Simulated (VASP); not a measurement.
Crystal: SrMg2.

```
Sr Mg
1.0
     3.71634    0.00000    0.00000
    -1.85817    3.21844    0.00000
     0.00000    0.00000   16.86461
Sr Mg
2 4
Direct
  0.66667 0.33333 0.75000
  0.33333 0.66667 0.25000
  0.33333 0.66667 0.57364
  0.33333 0.66667 0.92636
  0.66667 0.33333 0.07364
  0.66667 0.33333 0.42636
```

The cell comes from a database or a generator and needn't be the stable form of this composition.

| Quantity | Value |
| --- | --- |
| Program | VASP 6.6.1 |
| Task | relaxation of cell and atoms |
| Functional | LDA |
| Potentials or basis | VASP PAW LDA potentials, release 64 (Sr_sv, Mg) |
| Cutoff | 600 eV |
| k mesh | 8 × 8 × 2 |
| Occupations | fermi-dirac, width 0.05 eV |
| Spin | no spin polarisation |

At the start: pressure -2.0 GPa; volume 33.62 Å³/atom.

Where does the relaxation end?

Over 6 steps the energy falls by 25.8 meV/atom and the volume is 29.84 Å³/atom (-11.2 %); space group P6_3/mmc (No. 194, to 0.05 Å).

The path:
| step | energy change (eV) | largest force (eV/Å) | pressure (GPa) | volume (Å³) |
| --- | --- | --- | --- | --- |
| 1 | 0.0000 | 0.0259 | -2.02 | 201.71 |
| 2 | -0.1187 | 0.0225 | -1.02 | 189.58 |
| 3 | -0.1480 | 0.0203 | -0.15 | 181.52 |
| 4 | -0.1483 | 0.0201 | -0.03 | 180.57 |
| 5 | -0.1510 | 0.0117 | -0.02 | 180.16 |
| 6 | -0.1546 | 0.0070 | 0.00 | 179.06 |

Final structure:
```xyz
6
Lattice="3.5577 0.0000 0.0000 -1.7788 3.0810 0.0000 0.0000 0.0000 16.3362" Properties=species:S:1:pos:R:3 pbc="T T T"
Sr    1.7788    1.0270   12.2521
Sr    0.0000    2.0540    4.0840
Mg    0.0000    2.0540    9.3647
Mg    0.0000    2.0540   15.1396
Mg    1.7788    1.0270    1.1966
Mg    1.7788    1.0270    6.9715
```

Cost: the LDA cell relaxation behind this (6 atoms in its input) took 9.4 min of wall time on one MPI rank of Intel Xeon Platinum 8375C (Ice Lake). Command: `mpirun -np 1 vasp_std > vasp.out`. The host was shared with other jobs.
